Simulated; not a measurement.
Ge:

```
CELL_PARAMETERS angstrom
-2.57449 2.57449 1.39741
2.57449 -2.57449 1.39741
2.57449 2.57449 -1.39741
ATOMIC_POSITIONS crystal
Ge 0.50000 0.50000 0.00000
Ge 0.25000 0.75000 0.50000
```

This isn't the form of Ge at room conditions, which is diamond.

Program: an electronic-structure code. Alike in all runs: cell as given; basis error allowed 0.001 eV/atom.

Q: Order these runs on this cell by their pressure, lowest first.
A. level r2SCAN; potentials or basis all-electron LAPW, scalar-relativistic; spin off; k mesh 11 × 11 × 11; cutoff (eV) 254; smearing fermi-dirac 0.05 eV; mesh quality not flagged
B. level LDA; potentials or basis all-electron LAPW, relativistic spinors; spin SOC, no magnetisation; k mesh 8 × 8 × 8; cutoff (eV) 255; smearing gaussian 0.1 eV; mesh quality coarse
C. level PBEsol; potentials or basis all-electron LAPW, scalar-relativistic; spin off; k mesh 7 × 7 × 7; cutoff (eV) 255; smearing fermi-dirac 0.03 eV; mesh quality coarse
D. level BLYP; potentials or basis all-electron LAPW, scalar-relativistic; spin off; k mesh 11 × 11 × 11; cutoff (eV) 255; smearing fermi-dirac 0.05 eV; mesh quality not flagged

A: B (-2.6 GPa), C (-1.1 GPa), A (0.6 GPa), D (9.7 GPa).

Caveats: some runs use coarse meshes; the k mesh is thin for a metal, which can move the energy by tens of meV per atom (some runs).

Not every run made on this cell is shown here.

Wall time of the runs with 2 atoms in the input: PBEsol single point, 5.2 s; BLYP band structure, 21 s; r2SCAN band structure, 38 s; LDA band structure with spin-orbit coupling, 2.2 min. They ran on one thread of Arm Neoverse V1 or Arm Neoverse V2. The times give a sense of scale, and aren't a controlled comparison. The hosts were shared, so the times are rough. The program was a development build.
